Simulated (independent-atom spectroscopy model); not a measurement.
## Data sheet for CsLaHgSe₃ from an independent-atom model

Density 5.969 g/cm³ (from a cell in the Crystallography Open Database); formula mass 709 g/mol; mass fractions Cs 18.7 %, La 19.6 %, Hg 28.3 %, Se 33.4 %.

**Ion backscattering.** Calculated for a thin film: kinematic factor at the mean atomic weight, Rutherford cross section in the laboratory frame with L'Ecuyer screening, area = atoms × cross section. Energy loss, isotope splitting and nuclear resonances are left out, resolution is ideal, and atoms about as light as the ion give no peak.

Conditions: 2.3 MeV ⁴He ions, scattering angle 160°.

| energy (keV) | assignment | relative intensity | kinematic factor | cross section (b/sr) |
| --- | --- | --- | --- | --- |
| 1889 | Se | 54.5 | 0.8214 | 1.19 |
| 2046 | Cs | 47.5 | 0.8897 | 3.12 |
| 2057 | La | 51.0 | 0.8942 | 3.35 |
| 2129 | Hg | 100.0 | 0.9255 | 6.56 |

**Neutron scattering length density.** Computed from tabulated neutron scattering lengths and cross sections; absorption goes as the wavelength, and magnetic scattering is left out.

Wavelength 1.798 Å.

```
Scattering length density                                : 2.54 × 10⁻⁶ Å⁻²
Critical q                                               : 0.0113 Å⁻¹
Absorption coefficient                                   : 2.26 cm⁻¹
Incoherent coefficient                                   : 0.0451 cm⁻¹
N × coherent cross section (no crystal structure)        : 0.286 cm⁻¹
1/e length, absorption and incoherent                    : 4.34 mm
X-ray scattering length density at Cu Kα (rₑNΣf₁, Henke) : 40.8 × 10⁻⁶ Å⁻²
```
